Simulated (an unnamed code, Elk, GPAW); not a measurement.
## Equation of state of Pb under PBEsol

The structure is cubic, space group Im-3m (No. 229). Conventional cell: a = 3.959 Å, b = 3.959 Å, c = 3.959 Å, α = 90.00°, β = 90.00°, γ = 90.00°. Around Pb (site symmetry m-3m) lie 8 Pb at 3.43 Å.

This isn't the form of Pb at room conditions, which is fcc.

The cell was scaled at fixed shape and fractions and run with the unnamed code, all-electron LAPW, scalar-relativistic; PBEsol, k mesh 9 × 9 × 9 on the cell of 1 atom, fermi-dirac occupations of 0.05 eV, no spin polarisation, no spin-orbit coupling. Energies are those that the program minimises, any entropy of the smearing included. For a metal such a mesh isn't converged to the digits shown.

```csv
V (Å³/atom),energy over the lowest row (meV/atom)
29.1715,1.13
29.7922,0.00
30.4129,2.69
31.0336,8.73
31.6542,?
32.2749,29.09
32.8956,42.66
```

Q: Fit the third-order Birch-Murnaghan form, give V0, B0 and B′, and predict the energy left open.

A: With y = (V0/V)^(2/3), E = E0 + (9 V0 B0/16) [(y - 1)³ B′ + (y - 1)² (6 - 4y)]. Least squares through the rows shown give V0 = 29.6535 Å³/atom, E0 = -0.11 meV, B0 = 48.87 GPa (1 eV/Å³ = 160.218 GPa) and B′ = 5.77, with a largest miss of 0.01 meV. At V = 31.6542 the form with these constants gives 17.65 meV; the run gave 17.67 meV an atom. Other set-ups at this level, from all their volumes (Å³/atom, GPa): Elk, all-electron APW+lo, large basis: V0 29.684, B0 48.69; GPAW, PAW data sets generated for this functional: V0 29.475, B0 49.72.

Wall-clock times: PBEsol equation of state in the unnamed code, 22 s on one thread of Arm Neoverse V2. Each time covers all that its run computed. The hosts were shared, so the times are rough. The unnamed code was a development build.
